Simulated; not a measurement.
The system is SiB6.

```
Si B
1.0
     4.13000    0.00000    0.00000
     0.00000    4.13000    0.00000
     0.00000    0.00000    4.13000
Si B
1 6
Direct
  0.00000 0.00000 0.00000
  0.50000 0.50000 0.79000
  0.50000 0.50000 0.21000
  0.50000 0.79000 0.50000
  0.79000 0.50000 0.50000
  0.50000 0.21000 0.50000
  0.21000 0.50000 0.50000
```

```yaml
Program: an electronic-structure code
Task: relaxation of cell and atoms
Functional: PBE
Dispersion: D3(BJ)-ATM
Potentials_or_basis: built-in PAW
Cutoff: "420 eV (not typed: the program's choice for these potentials)"
k_mesh: 7 × 7 × 7
Occupations: fermi-dirac, width 0.05 eV
Spin: no spin polarisation
```

At the start: volume 10.06 Å³/atom.

Question: Where does the relaxation end?

Answer: It ends after 6 steps and the volume is 9.89 Å³/atom (-1.8 %); space group Pm-3m (No. 221, to 0.05 Å).

The path:
```tsv
step	energy change (eV)	largest force (eV/Å)	volume (Å³)
1	0.0000	2.6621	70.44
2	-0.2641	1.3031	68.48
3	-0.3373	0.0062	68.74
4	-0.3380	0.0124	69.26
5	-0.3381	0.0001	69.20
6	-0.3362	0.0007	69.20
```

Final structure:
```
Si B
1.0
     4.10543    0.00000    0.00000
     0.00000    4.10543    0.00000
     0.00000    0.00000    4.10543
Si B
1 6
Direct
  0.00000 0.00000 0.00000
  0.50000 0.50000 0.80006
  0.50000 0.50000 0.19994
  0.50000 0.80006 0.50000
  0.80006 0.50000 0.50000
  0.50000 0.19994 0.50000
  0.19994 0.50000 0.50000
```

Caveat: the plane-wave basis is chosen anew once the cell has moved, so the energies of steps on either side of that aren't comparable.

Timing: the run behind this (7 atoms in its input) took 5.1 s of wall time on 4 threads of Arm Neoverse V1, with a peak memory of 0.36 GiB. The command was `dft run input.yaml --threads 4 --pin off --max-ram 11264MiB --backend cpu --events-out ev --progress --plain --runs-dir out`. The host was shared with other jobs. The program was a development build.
